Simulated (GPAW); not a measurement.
CuI (Marshite):

```
CELL_PARAMETERS angstrom
0.00000 3.03150 3.03150
3.03150 0.00000 3.03150
3.03150 3.03150 0.00000
ATOMIC_POSITIONS crystal
I 0.00000 0.00000 0.00000
Cu 0.75000 0.75000 0.75000
```

```yaml
Program: GPAW 26.7.0
Task: relaxation of cell and atoms
Functional: BLYP
Potentials_or_basis: PAW data sets generated in the run's folder for this functional
Cutoff: 600 eV
Basis: pw
k_mesh: 8 × 8 × 8
Occupations: fermi-dirac, width 0.05 eV
Spin: no spin polarisation
```

At the start: pressure 3.9 GPa; volume 27.86 Å³/atom.

Q: Where does the relaxation end?

A: Over 4 steps the energy falls by 33.4 meV/atom and the volume is 30.72 Å³/atom (+10.3 %); space group F-43m (No. 216, to 0.05 Å).

The path:
```
step  energy change (eV)  largest force (eV/Å)  pressure (GPa)  volume (Å³)
   1              0.0000                0.0000            3.90        55.72
   2             -0.0184                0.0000            3.20        56.53
   3             -0.0654                0.0000            0.37        60.82
   4             -0.0669                0.0000            0.05        61.45
```

Final structure:
```
I Cu
1.0
     0.00000    3.13198    3.13198
     3.13198    0.00000    3.13198
     3.13198    3.13198    0.00000
I Cu
1 1
Direct
  0.00000 0.00000 0.00000
  0.75000 0.75000 0.75000
```

Caveat: with this Cu data set, volumes or pressures lay over 1.5 % or 2 GPa off other programs in two to four cells of ten; the real-space grid changes only in steps as the cell moves; the volume moved by +10 % from the deposited cell, more than functionals usually miss.

Time and hardware: the BLYP cell relaxation behind this (2 atoms in its input) needed 75 s on one thread of Arm Neoverse V1. The host was shared, so the time is rough.
